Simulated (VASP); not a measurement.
A calculation with VASP 6.6.1 of RbFeF4 (ASE script, structure typed inline):

File run.py:

```python
from ase import Atoms
from ase.calculators.vasp import Vasp
from ase.dft.bandgap import bandgap

atoms = Atoms(
    ['Rb', 'Fe', 'F', 'F', 'F', 'F'],
    cell=[[3.894064785, 0.0, 0.0], [0.0, 3.894064785, 0.0], [0.0, 0.0, 6.37808434]],
    scaled_positions=[[0.0, 0.0, 0.0], [0.5, 0.5, 0.5], [0.0, 0.5, 0.5], [0.5, 0.0, 0.5], [0.5, 0.5, 0.20405188], [0.5, 0.5, 0.79594812]],
    pbc=True,
)
atoms.set_initial_magnetic_moments([0.0, 3.0, 0.0, 0.0, 0.0, 0.0])
calc = Vasp(
    directory='calc',
    xc='pbe',
    pp='PBE',
    setups='materialsproject',
    prec='Accurate',
    encut=520,
    ediff=1e-06,
    ismear=0,
    sigma=0.1,
    lreal=False,
    lasph=True,
    nelm=100,
    algo='Normal',
    isif=2,
    lwave=False,
    lcharg=False,
    ispin=2,
    lorbit=11,
    lmaxmix=4,
    kpts=[7, 7, 4],
    gamma=True,
    nbands=38,
)
atoms.calc = calc

print('energy (eV):', atoms.get_potential_energy())
print('free energy (eV):', atoms.get_potential_energy(force_consistent=True))
print('forces (eV/A):')
print(atoms.get_forces())
print('stress (eV/A^3, Voigt):', atoms.get_stress())
print('Fermi level (eV):', calc.get_fermi_level())
print('moment (muB):', atoms.get_magnetic_moment())
print('site moments (muB):', atoms.get_magnetic_moments())
gap, top, bottom = bandgap(calc)
print('band gap (eV):', gap, 'from (spin, k, band)', top, 'to', bottom)
```

Potentials or basis: VASP PAW PBE potentials, release 64 (Rb_sv, Fe_pv, F).

Launch:

```bash
$ python run.py
```

The cell comes from a database or a generator and needn't be the stable form of this composition.

Problem. Write the same calculation in another form: native input, structure from a POSCAR.

Solution. As run:

File INCAR:

```
SYSTEM = RbFeF4
PREC = Accurate ; ENCUT = 520
EDIFF = 1E-7 ; ISMEAR = 0
SIGMA = 0.1 ; LREAL = .FALSE.
LASPH = .TRUE. ; NELM = 150
ALGO = Fast ; ISIF = 2
LWAVE = .FALSE. ; LCHARG = .FALSE.
ISPIN = 2 ; MAGMOM = 0 3 0 0 0 0
LORBIT = 11 ; LMAXMIX = 4
GGA = PE
```

The input KPOINTS:

```
Automatic mesh
0
G
  7 7 4
  0 0 0
```

The input POSCAR:

```
RbFeF4
1.0
    3.8940647850      0.0000000000      0.0000000000
    0.0000000000      3.8940647850      0.0000000000
    0.0000000000      0.0000000000      6.3780843400
Rb Fe F
1 1 4
Cartesian
    0.0000000000      0.0000000000      0.0000000000
    1.9470323925      1.9470323925      3.1890421700
    0.0000000000      1.9470323925      3.1890421700
    1.9470323925      0.0000000000      3.1890421700
    1.9470323925      1.9470323925      1.3014601004
    1.9470323925      1.9470323925      5.0766242396
```

Potentials or basis: VASP PAW PBE potentials, release 64 (Rb_sv, Fe_pv, F).

Launch:

```console
$ cat potpaw_PBE.64/Rb_sv/POTCAR potpaw_PBE.64/Fe_pv/POTCAR potpaw_PBE.64/F/POTCAR > POTCAR
$ mpirun -np 1 vasp_std > vasp.out
```

Both were run:

|  | ASE script, structure typed inline | native input, structure from a POSCAR |
| --- | --- | --- |
| Pressure | 3.6 GPa | 3.6 GPa |
| Largest force | 0.273 eV/Å | 0.273 eV/Å |
| Band gap on the k mesh | none (metal or under the smearing width) | none (metal or under the smearing width) |
| Net moment | 4.94 μB per cell | 4.94 μB per cell |
| Site moments | Rb +0.00; Fe +4.18; F +0.17, +0.14 μB | Rb +0.00; Fe +4.18; F +0.17, +0.14 μB |
| Valence electrons inside the program's atomic spheres | Rb 7.30; Fe 12.29; F 6.11, 6.08 | Rb 7.30; Fe 12.29; F 6.11, 6.08 |

Keys that steer only the numerical path or the files written may differ.

Caveat: a cell with one magnetic atom can't hold antiferromagnetic order, which such compounds often take; semilocal functionals often make such compounds metallic where correlation or magnetic order opens a gap, which also shifts bond lengths.

Timing: of two timed runs behind this (PBE single point; inputs of 6 atoms), the shorter took 1.7 min of wall time and the longer 3.9 min, on one MPI rank of Intel Xeon 6975P-C (Granite Rapids). The hosts were shared with other jobs.
